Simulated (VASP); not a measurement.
# MgO (P-6m2) in VASP: a series of runs

One crystal, MgO, is run at these levels: PBE; tasks: single point.

Everything below comes from runs of VASP 6.6.1. Logs are shortened: lines on timing, memory, paths and dates and some standing lists are left out, and cuts for length are marked.

**1. The structure**

It takes space group P-6m2 (No. 187, hexagonal). Conventional cell: a = 2.938 Å, b = 2.938 Å, c = 2.680 Å, α = 90.00°, β = 90.00°, γ = 120.00°. Mg (site symmetry -6m2) is surrounded by 6 O at 2.16 Å. O (site symmetry -6m2) has 6 Mg at 2.16 Å as nearest neighbours.

Measurements of this composition are mostly on another form, of space group No. 225.

**2. Single point, PBE**

Contents of INCAR:

```
ADDGRID = False
ALGO = Normal
EDIFF = 1E-7
ENCUT = 900
GGA = PE
ISIF = 2
ISMEAR = 0
LASPH = True
LCHARG = False
LREAL = False
LWAVE = False
NELM = 100
PREC = Accurate
SIGMA = 0.05
```

Contents of KPOINTS:

```
k-points
0
Gamma
  8 8 7
```

Contents of POSCAR:

```
MgO
1.0
    2.9380209034      0.0000000000      0.0000000000
   -1.4690104517      2.5444007392      0.0000000000
    0.0000000000      0.0000000000      2.6796800000
Mg O
1 1
Direct
    0.0000000000      0.0000000000      0.0000000000
    0.3333333333      0.6666666667      0.5000000000
```

Potentials or basis: VASP PAW PBE potentials, release 64 (Mg, O_h).

Command:

```bash
> cat potpaw_PBE.64/Mg/POTCAR potpaw_PBE.64/O_h/POTCAR > POTCAR
> mpirun -np 1 vasp_std > vasp.out
```

OUTCAR:

```text
EDIFF = 1E-7
   ENCUT = 900
   GGA = PE
   ISIF = 2
   ISMEAR = 0
   LASPH = True
   LREAL = False
   NELM = 100
   PREC = Accurate

 Found     40 irreducible k-points:

 Following reciprocal coordinates:
            Coordinates               Weight
  0.000000  0.000000  0.000000      1.000000
  0.125000  0.000000  0.000000      6.000000
  0.250000  0.000000  0.000000      6.000000
  0.375000  0.000000  0.000000      6.000000
  0.500000  0.000000  0.000000      3.000000
  0.125000  0.125000  0.000000      6.000000
   k-points           NKPTS =     40   k-points in BZ     NKDIM =     40   number of bands    NBANDS=      8
   number of dos      NEDOS =    301   number of ions     NIONS =      2
   total plane-waves  NPLWV =  25200
   dimension x,y,z NGX =    30 NGY =   30 NGZ =   28
   dimension x,y,z NGXF=    60 NGYF=   60 NGZF=   56
   ions per type =               1   1
   NGX,Y,Z   is equivalent  to a cutoff of  16.98, 16.98, 17.37 a.u.
   NGXF,Y,Z  is equivalent  to a cutoff of  33.95, 33.95, 34.74 a.u.
 SYSTEM =  unknown system
   PREC   = accura    normal or accurate (medium, high low for compatibility)
   ISTART =      0    job   : 0-new  1-cont  2-samecut
   ICHARG =      2    charge: 1-file 2-atom 10-const
   ISPIN  =      1    spin polarized calculation?
   LNONCOLLINEAR =      F non collinear calculations
   LSORBIT =      F    spin-orbit coupling
   LASPH  =      T    aspherical Exc in radial PAW
   ENCUT  =  900.0 eV  66.15 Ry    8.13 a.u.   7.19  7.19  6.55*2*pi/ulx,y,z
   NELM   =    100;   NELMIN=  2; NELMDL= -5     # of ELM steps
   EDIFF  = 0.1E-06   stopping-criterion for ELM
   LREAL  =      F    real-space projection
   EDIFFG = 0.1E-05   stopping-criterion for IOM
   NSW    =      0    number of steps for IOM
   IBRION =     -1    ionic relax: 0-MD 1-quasi-New 2-CG
   NFREE  =      0    steps in history (QN), initial steepest desc. (CG)
   ISIF   =      2    stress and relaxation
   ISYM   =      2    0-nonsym 1-usesym 2-fastsym
   POTIM  = 0.5000    time-step for ionic-motion
   TEBEG  =    0.0;   TEEND  =   0.0 temperature during run
   PSTRESS=    0.0 pullay stress
   NELECT =       8.0000    total number of electrons
   NUPDOWN=      -1.0000    fix difference up-down
   EMIN   =  10.00;   EMAX   =-10.00  energy-range for DOS
   EFERMI =   0.00;   METHOD = LEGACY
   ISMEAR =     0;   SIGMA  =   0.05  broadening in eV -4-tet -1-fermi 0-gaus
   EFERMI_NEDOS =   21; number of points for ismear=-14 and -15
   IALGO  =     38    algorithm
   IMIX   =      4    mixing-type and parameters
     AMIX     =   0.40;   BMIX     =  1.00
     AMIX_MAG =   1.60;   BMIX_MAG =  1.00
  volume/ion in A,a.u.               =      10.02        67.59
  Fermi-wavevector in a.u.,A,eV,Ry     =   1.205583  2.278221 19.775115  1.453430
  Thomas-Fermi vector in A             =   2.341275
   LORBIT       =      0    0 simple, 1 ext, 2 COOP (PROOUT), +10 PAW based schemes
   GGA     = PE    functional components
   LHFCALC =     F    Hartree Fock is set to
   AEXX    =    0.0000 exact exchange contribution
   IVDW    =     0    specifies the selected vdW correction
   LEPSILON=     F    determine dielectric tensor
   LRPA    =     F    only Hartree local field effects (RPA)
 non-spin polarized calculation
 Gauss-broadening in eV      SIGMA  =   0.05
  energy-cutoff  :      900.00
  volume of cell :       20.03
 maximum number of plane-waves:      1252
 NGX is ok and might be reduce to    30
   NGX = 15   NGY = 15   NGZ = 13

 number of electron       7.9999998 magnetization

 Free energy of the ion-electron system (eV)
  ---------------------------------------------------
  ext. energy  EPLUGINS =         0.00000000
  ---------------------------------------------------
  free energy    TOTEN  =       -11.23759823 eV

  energy without entropy =      -11.23759823  energy(sigma->0) =      -11.23759823

 E-fermi :   3.9956     XC(G=0): -10.7377

 val. band max:        3.6780864038   @ k =   0.3750   0.2500   0.0000
 cond. band min:       6.6858402583   @ k =   0.0000   0.0000   0.0000
 fundamental gap:      3.0077538545
 Fermi energy:         3.9955988414

 k-point     1 :       0.0000    0.0000    0.0000
  band No.  band energies     occupation
      1     -13.7455      2.00000
      2       3.0835      2.00000
      3       3.0835      2.00000
      4       3.2848      2.00000
      5       6.6858      0.00000
      6      15.5583      0.00000
      7      19.2533      0.00000
      8      19.2533      0.00000

 k-point     2 :       0.1250    0.0000    0.0000
  band No.  band energies     occupation
      1     -13.6113      2.00000
      2       2.1256      2.00000
      3       2.9697      2.00000
      4       3.3339      2.00000
      5       7.5953      0.00000
      6      15.5303      0.00000
      7      17.9868      0.00000
      8      19.6444      0.00000

 k-point     3 :       0.2500    0.0000    0.0000
  band No.  band energies     occupation
      1     -13.2661      2.00000
      2       0.5364      2.00000
      3       2.7095      2.00000
      4       3.4556      2.00000
      5       9.0519      0.00000
      6      14.6845      0.00000
      7      17.4944      0.00000
      8      20.5177      0.00000

 k-point     4 :       0.3750    0.0000    0.0000
  band No.  band energies     occupation
      1     -12.8846      2.00000
      2      -0.7148      2.00000
      3       2.4674      2.00000
      4       3.5831      2.00000
      5      10.0374      0.00000
      6      14.0935      0.00000
      7      17.2137      0.00000
      8      21.2379      0.00000

 k-point     5 :       0.5000    0.0000    0.0000
  band No.  band energies     occupation
      1     -12.7133      2.00000
      2      -1.1907      2.00000
      3       2.3714      2.00000
      4       3.6376      2.00000
      5      10.2829      0.00000
      6      14.2160      0.00000
      7      16.7769      0.00000
      8      21.4806      0.00000

 k-point     6 :       0.1250    0.1250    0.0000
  band No.  band energies     occupation
      1     -13.3709      2.00000
      2       1.0262      2.00000
      3       2.6635      2.00000
      4       3.4195      2.00000
      5       8.7412      0.00000
      6      15.0095      0.00000
      7      17.5231      0.00000
      8      20.0985      0.00000

 [... further k-points ...]

------------------------ aborting loop because EDIFF is reached ----------------------------------------

  FORCE on cell =-STRESS in cart. coord.  units (eV):
  Direction    XX          YY          ZZ          XY          YZ          ZX
  --------------------------------------------------------------------------------------
  -------------------------------------------------------------------------------------
  Total       -0.1340755     -0.1340755     -0.1410766      0.0000000      0.0000000      0.0000000
  in kB      -10.7235028    -10.7235028    -11.2834561      0.0000000      0.0000000      0.0000000
  external PRESSURE =     -10.9101539 kB  Pullay stress =       0.0000000 kB

 VOLUME and BASIS-vectors are now :
 -----------------------------------------------------------------------------
  energy-cutoff  :      900.00
  volume of cell :       20.03
      direct lattice vectors                 reciprocal lattice vectors
     2.938020903  0.000000000  0.000000000     0.340365175  0.196509926  0.000000000
    -1.469010452  2.544400739  0.000000000     0.000000000  0.393019851  0.000000000
     0.000000000  0.000000000  2.679680000     0.000000000  0.000000000  0.373178887

 POSITION                                       TOTAL-FORCE (eV/Angst)
 -----------------------------------------------------------------------------------
      0.00000      0.00000      0.00000         0.000000      0.000000      0.000000
     -0.00000      1.69627      1.33984        -0.000000      0.000000      0.000000
 -----------------------------------------------------------------------------------
    total drift:                                0.000000     -0.000000     -0.000000

  FREE ENERGIE OF THE ION-ELECTRON SYSTEM (eV)
  ---------------------------------------------------
  free  energy   TOTEN  =       -11.2375982256 eV

  energy  without entropy=      -11.2375982256  energy(sigma->0) =      -11.23759823
```

It took 14 s on 1 thread of AMD EPYC 7R13 (Zen 3), shared host; peak memory 0.14 GiB.

These settings aren't checked as converged: the numbers below hold their error.

Results:

| Property | Result |
| --- | --- |
| Free energy | -11.2376 eV |
| Pressure | -1.1 GPa |
| Band gap on the k mesh | 3.01 eV, indirect (least direct gap 3.40 eV) |

Caveat: the cutoff is under 1.25 times the usual one of these potentials, so pressure, stress and relaxed cells hold a basis-set (Pulay) error; an odd mesh through Γ misses points on the zone boundary, where band edges often lie.

**3. Single point, PBE**

INCAR is that of step 2.

KPOINTS is that of step 2.

Contents of POSCAR:

```
MgO
1.0
    2.9380209034      0.0000000000      0.0000000000
   -1.4690104517      2.5444007392      0.0000000000
    0.0000000000      0.0000000000      2.6796800000
Mg O
1 1
Direct
   -0.0050010000     -0.0013850000      0.0023980000
    0.2972290000      0.6917140000      0.5132270000
```

Potentials or basis: VASP PAW PBE potentials, release 64 (Mg, O_h).

Command:

```bash
> cat potpaw_PBE.64/Mg/POTCAR potpaw_PBE.64/O_h/POTCAR > POTCAR
> mpirun -np 1 vasp_std > vasp.out
```

OUTCAR:

```text
EDIFF = 1E-7
   ENCUT = 900
   GGA = PE
   ISIF = 2
   ISMEAR = 0
   LASPH = True
   LREAL = False
   NELM = 100
   PREC = Accurate

 Found    226 irreducible k-points:

 Following reciprocal coordinates:
            Coordinates               Weight
  0.000000  0.000000  0.000000      1.000000
  0.125000  0.000000  0.000000      2.000000
  0.000000  0.125000  0.000000      2.000000
 -0.125000  0.125000  0.000000      2.000000
  0.250000  0.000000  0.000000      2.000000
  0.000000  0.250000  0.000000      2.000000
   k-points           NKPTS =    226   k-points in BZ     NKDIM =    226   number of bands    NBANDS=      8
   number of dos      NEDOS =    301   number of ions     NIONS =      2
   total plane-waves  NPLWV =  25200
   dimension x,y,z NGX =    30 NGY =   30 NGZ =   28
   dimension x,y,z NGXF=    60 NGYF=   60 NGZF=   56
   ions per type =               1   1
   NGX,Y,Z   is equivalent  to a cutoff of  16.98, 16.98, 17.37 a.u.
   NGXF,Y,Z  is equivalent  to a cutoff of  33.95, 33.95, 34.74 a.u.
 SYSTEM =  unknown system
   PREC   = accura    normal or accurate (medium, high low for compatibility)
   ISTART =      0    job   : 0-new  1-cont  2-samecut
   ICHARG =      2    charge: 1-file 2-atom 10-const
   ISPIN  =      1    spin polarized calculation?
[... 62 lines left out ...]
 k-point     1 :       0.0000    0.0000    0.0000
  band No.  band energies     occupation
      1     -13.7581      2.00000
      2       2.9946      2.00000
      3       3.1596      2.00000
      4       3.2571      2.00000
      5       6.6612      0.00000
      6      15.5636      0.00000
      7      19.0996      0.00000
      8      19.4489      0.00000
[... 45 lines left out ...]
 k-point     6 :       0.0000    0.2500    0.0000
  band No.  band energies     occupation
      1     -13.2821      2.00000
      2       0.5507      2.00000
      3       2.6657      2.00000
      4       3.4322      2.00000
      5       9.0946      0.00000
      6      14.6409      0.00000
      7      17.5095      0.00000
      8      20.5214      0.00000

 [... further k-points ...]

------------------------ aborting loop because EDIFF is reached ----------------------------------------

  FORCE on cell =-STRESS in cart. coord.  units (eV):
  Direction    XX          YY          ZZ          XY          YZ          ZX
  --------------------------------------------------------------------------------------
  -------------------------------------------------------------------------------------
  Total        0.0714656     -0.0183858      0.1329601     -0.0692852      0.0575212     -0.1045613
  in kB        5.7158958     -1.4705179     10.6342948     -5.5415083      4.6006098     -8.3629288
  external PRESSURE =       4.9598909 kB  Pullay stress =       0.0000000 kB

 VOLUME and BASIS-vectors are now :
 -----------------------------------------------------------------------------
  energy-cutoff  :      900.00
  volume of cell :       20.03
      direct lattice vectors                 reciprocal lattice vectors
     2.938020903  0.000000000  0.000000000     0.340365175  0.196509926  0.000000000
    -1.469010452  2.544400739  0.000000000     0.000000000  0.393019851  0.000000000
     0.000000000  0.000000000  2.679680000     0.000000000  0.000000000  0.373178887

 POSITION                                       TOTAL-FORCE (eV/Angst)
 -----------------------------------------------------------------------------------
      1.45635      2.54088      0.00643        -0.575632      0.319504      0.125526
     -0.14287      1.76000      1.37528         0.575632     -0.319504     -0.125526
 -----------------------------------------------------------------------------------
    total drift:                                0.000850     -0.000794     -0.000712

  FREE ENERGIE OF THE ION-ELECTRON SYSTEM (eV)
  ---------------------------------------------------
  free  energy   TOTEN  =       -11.1919108202 eV

  energy  without entropy=      -11.1919108202  energy(sigma->0) =      -11.19191082
```

stdout:

```text
POSCAR found type information on POSCAR MgO
 POSCAR found :  2 types and       2 ions
 scaLAPACK will be used
 LDA part: xc-table for (Slater+PW92), standard interpolation
 POSCAR, INCAR and KPOINTS ok, starting setup
 FFT: planning ... GRIDC
 FFT: planning ... GRID_SOFT
 FFT: planning ... GRID
 WAVECAR not read
 entering main loop
```

It took 72 s on 1 thread of AMD EPYC 7R13 (Zen 3), shared host; peak memory 0.22 GiB.

These settings aren't checked as converged: the numbers below hold their error.

What came out:

```
Free energy            : -11.1919 eV
Pressure               : 0.5 GPa
Largest force          : 0.670 eV/Å
Band gap on the k mesh : 2.95 eV, indirect (least direct gap 3.40 eV)
```

Caveat: the cutoff is under 1.25 times the usual one of these potentials, so pressure, stress and relaxed cells hold a basis-set (Pulay) error; an odd mesh through Γ misses points on the zone boundary, where band edges often lie.

**4. Single point, PBE**

Changes to INCAR since step 3:

```diff
@@ -3,3 +3,3 @@
 EDIFF = 1E-7
-ENCUT = 900
+ENCUT = 500
 GGA = PE
```

Contents of KPOINTS:

```
k-points
0
Gamma
  11 11 10
```

Contents of POSCAR:

```
MgO
1.0
    2.9380209034      0.0000000000      0.0000000000
   -1.4690104517      2.5444007392      0.0000000000
    0.0000000000      0.0000000000      2.6796800000
Mg O
1 1
Direct
    0.0000000000      0.0000000000      0.0000000000
    0.3333333333      0.6666666667      0.5000000000
```

Command:

```bash
> cat potpaw_PBE.64/Mg/POTCAR potpaw_PBE.64/O_h/POTCAR > POTCAR
> mpirun -np 1 vasp_std > vasp.out
```

Run time: 12 s. Hardware: 1 thread of AMD EPYC 7R13 (Zen 3), shared host; peak memory 0.11 GiB.

The run converged, but a check on its numbers failed (symmetry, net force, bounds or a known fault of this set-up), so they aren't taken as properties of the crystal.

Caveat: the cutoff lies under the usual one of these potentials, so the numbers hold a large basis-set error; the pressure on the cell as given is tens of GPa; an odd mesh through Γ misses points on the zone boundary, where band edges often lie.
